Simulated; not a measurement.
The following input was run with an electronic-structure code.

```yaml
crystal:
  lattice:
    - [-3.701344, 3.166629, 3.17163]
    - [3.701344, -3.166629, 3.17163]
    - [3.701344, 3.166629, -3.17163]
  atoms:
    - { symbol: Tl, position: [0.243867, 0.243867, 0.0] }
    - { symbol: Tl, position: [0.243867, 0.743867, 0.5] }
    - { symbol: C, position: [0.749845, 0.002305, 0.24754] }
    - { symbol: C, position: [0.754765, 0.502305, 0.75246] }
    - { symbol: "N", position: [0.752495, 0.13779, 0.114705] }
    - { symbol: "N", position: [0.023085, 0.63779, 0.885295] }
    - { symbol: O, position: [0.75124, 0.866038, 0.385202] }
    - { symbol: O, position: [0.480836, 0.366038, 0.614798] }
basis:
  ecutwfc: 420
kpoints:
  mp_grid: { grid: [6, 6, 6] }
hamiltonian:
  xc: pbe
  dispersion: d3bj
scf:
  occupations: { method: gaussian, width: 0.02 }
output:
  forces: true
  stress: true
  eigenvalues: true
  populations: true
  write_density: true
  write_potential: true
  elf: true
  volumetric_format: npy
```

Launched with
```bash
dft run input.yaml --threads 1 --pin off --max-ram 2560MiB --backend cpu --events-out ev --progress --plain --runs-dir out
```

Theory: DFT PBE+D3(BJ), scalar-relativistic, plane waves, PAW.

Abridged output (iterations and final results):

```
SCF iter   1: F=—  HF=-25293.361521 eV  |F-HF|=—  |Δ(HF+E_count)|=         —  Δρ=2.58e-3  dr2=1.10e-2  ethr=1.77e-3  ⟨swp⟩=6.4  Hψ=7526  notcnv=0  defer=2
SCF iter   2: F=—  HF=-25293.363054 eV  |F-HF|=—  |Δ(HF+E_count)|=   1.53e-3  Δρ=1.37e-3  dr2=1.87e-3  ethr=1.96e-5  ⟨swp⟩=2.0  Hψ=2905  notcnv=0  defer=129
SCF iter   3: F=—  HF=-25293.363764 eV  |F-HF|=—  |Δ(HF+E_count)|=   7.10e-4  Δρ=5.73e-4  dr2=6.04e-4  ethr=3.35e-6  ⟨swp⟩=2.2  Hψ=2667  notcnv=0  defer=129
SCF iter   4: F=—  HF=-25293.364114 eV  |F-HF|=—  |Δ(HF+E_count)|=   3.49e-4  Δρ=1.43e-4  dr2=4.18e-5  ethr=1.08e-6  ⟨swp⟩=2.2  Hψ=2095  notcnv=0  defer=129
SCF iter   5: F=—  HF=-25293.364127 eV  |F-HF|=—  |Δ(HF+E_count)|=   1.38e-5  Δρ=9.19e-5  dr2=1.14e-5  ethr=7.46e-8  ⟨swp⟩=2.0  Hψ=2727  notcnv=0  defer=129
SCF iter   6: F=—  HF=-25293.364128 eV  |F-HF|=—  |Δ(HF+E_count)|=   4.61e-7  Δρ=3.13e-5  dr2=9.05e-7  ethr=2.04e-8  ⟨swp⟩=2.0  Hψ=2815  notcnv=0  defer=129
SCF iter   7: F=-25293.364130 eV  HF=-25293.364129 eV  |F-HF|=1.43e-7  |Δ(HF+E_count)|=   1.63e-6  Δρ=8.06e-6  dr2=8.86e-8  ethr=1.79e-10  ⟨swp⟩=11.7  Hψ=12966  notcnv=0
WARN: dispersion: an atom stands within reach of a switch of its C6 between two reference coordination numbers of its element: through that C6 alone, e_disp changes by 0.025 eV or more while the distances to its neighbours run over a stretch of 0.05 Å that contains this geometry (sites counted from 0 in the run's list of atoms or, in a supercell that it derives, in that cell's: here a list of 8) — site 0 (Tl): coordination number 1.529 (about 1.27 to 1.79 with every neighbour 0.05 Å farther or nearer), switch near 1.428 between the references 1.930 (weight 0.69) and 0.927 (weight 0.31), e_disp changing by some 0.08 eV; site 1 (Tl): coordination number 1.529 (about 1.27 to 1.79 with every nei ...
SCF 1 converged in 7 iterations: F = -25293.364130 eV  dr2 = 8.86e-8
SCF converged after 7 iterations
Free energy (F): -25293.364130 eV
Harris-Foulkes:  -25293.364129 eV  (|F-HF|=1.43e-7)
Internal energy: -25293.364130 eV  (E = F + TS)
E sigma→0 (E₀):  -25293.364130 eV
Fermi energy:    5.039486 eV
--- Per-component energies (eV) ---
  E_band       = -246.075637
  E_kinetic    = 1444.075377
  E_local      = -3860.168427  (includes V_loc(G=0)·N_el)
  E_nonlocal   = 881.974753
  E_hartree    = 1342.013751
  E_xc         = -819.936183
  E_vxc        = -735.417867  (∫ρ·V_xc dr)
  E_paw        = -21092.529006  (= ΣΔE_a)
  E_vpaw       = -660.568682  (= ΣTr[D̂ρ^β])
  E_aug_tail   = 0.005140  (compensation charges beyond the density's cutoff)
  E_ewald      = -3187.374606
  E_disp       = -1.424929  (pairwise vdW)
  E_smearing   =  0.000000  (= −TS)
--- Forces (eV/Å), atoms counted from 1 ---
  atom   1  Tl     0.00000000     0.00000000    -0.01096111
  atom   2  Tl     0.00000000     0.00000000    -0.01096111
  atom   3  C      0.00000000     0.05829929     0.05004716
  atom   4  C      0.00000000    -0.05829929     0.05004716
  atom   5  N      0.00000000     0.30606307    -0.34657992
  atom   6  N      0.00000000    -0.30606307    -0.34657992
  atom   7  O      0.00000000    -0.36384030     0.30757944
  atom   8  O      0.00000000     0.36384030     0.30757944
--- Stress (GPa, compression-positive) ---
        4.792914       0.000000       0.000000
        0.000000       0.707295       0.000000
        0.000000       0.000000       0.792328
  P = ⅓ Tr σ = 2.0975 GPa (20.975 kbar)
--- Band table (eV; the first three rows and the last of 46) ---
  k-point 0: bands = ["-17.5193", "-17.4443", "-12.7495", "-12.6740", "-6.2945", "-6.2134", "-6.1942", "-6.1537", "-6.1482", "-6.0991", "-6.0798", "-6.0495", "-6.0309", "-5.9882", "-3.5489", "-3.2110", "-1.4456", "-1.4280", "-1.4128", "-1.1338", "-0.9398", "0.1501", "0.9386", "1.1400", "1.5868", "2.0645", "2.1436", "2.8029", "7.9469", "8.4103", "8.4930", "8.6083", "8.6418", "10.1476", "10.2887", "10.3089"]
  k-point 1: bands = ["-17.5154", "-17.4473", "-12.7502", "-12.6736", "-6.2752", "-6.2043", "-6.1855", "-6.1452", "-6.1425", "-6.0978", "-6.0870", "-6.0583", "-6.0387", "-6.0085", "-3.5217", "-3.2205", "-1.6275", "-1.4490", "-1.3669", "-1.2395", "-0.7308", "0.1259", "0.4425", "1.1917", "1.9079", "2.1454", "2.5270", "2.7379", "7.9288", "8.2103", "8.3484", "8.4900", "8.8057", "9.9606", "10.3324", "10.7087"]
  k-point 2: bands = ["-17.5067", "-17.4545", "-12.7514", "-12.6727", "-6.2226", "-6.1783", "-6.1636", "-6.1343", "-6.1213", "-6.1080", "-6.0954", "-6.0827", "-6.0601", "-6.0591", "-3.4512", "-3.2464", "-1.8913", "-1.4626", "-1.3869", "-1.3203", "-0.5014", "-0.0223", "0.1691", "1.2139", "2.1363", "2.3296", "2.7108", "3.0473", "7.9664", "8.0668", "8.2351", "8.3558", "8.9913", "9.5581", "10.2446", "10.5938"]
  k-point 45: bands = ["-17.4914", "-17.4669", "-12.7129", "-12.7095", "-6.2751", "-6.1767", "-6.1699", "-6.1476", "-6.1029", "-6.1026", "-6.0663", "-6.0602", "-6.0571", "-6.0301", "-3.2807", "-3.2730", "-2.3047", "-1.5798", "-1.4442", "-1.0410", "-0.9911", "-0.0476", "0.0845", "1.2060", "2.6340", "2.6565", "2.8141", "3.7730", "6.3646", "8.0749", "8.2051", "9.6247", "9.6922", "9.8699", "10.1735", "10.2897"]
--- Löwdin populations: 8 sites ---
  site symbol q [e]
     0     Tl     12.4821
     1     Tl     12.4821
     2      C      3.5749
     3      C      3.5749
     4      N      5.4079
     5      N      5.4079
     6      O      6.3779
     7      O      6.3779
  spilling = 0.005615 (of n_electrons = 56.000000)
```

Self-consistency was reached.

Time: 25 s on 1 thread of Arm Neoverse V2, on a shared host, peak memory 0.46 GiB.

Spin–orbit coupling is left out, which can shift energies with elements as heavy as these. An atom lies near a switch of its D3 coefficient C6 between reference coordination numbers, so the dispersion energy changes steeply there and can make or shift the minimum.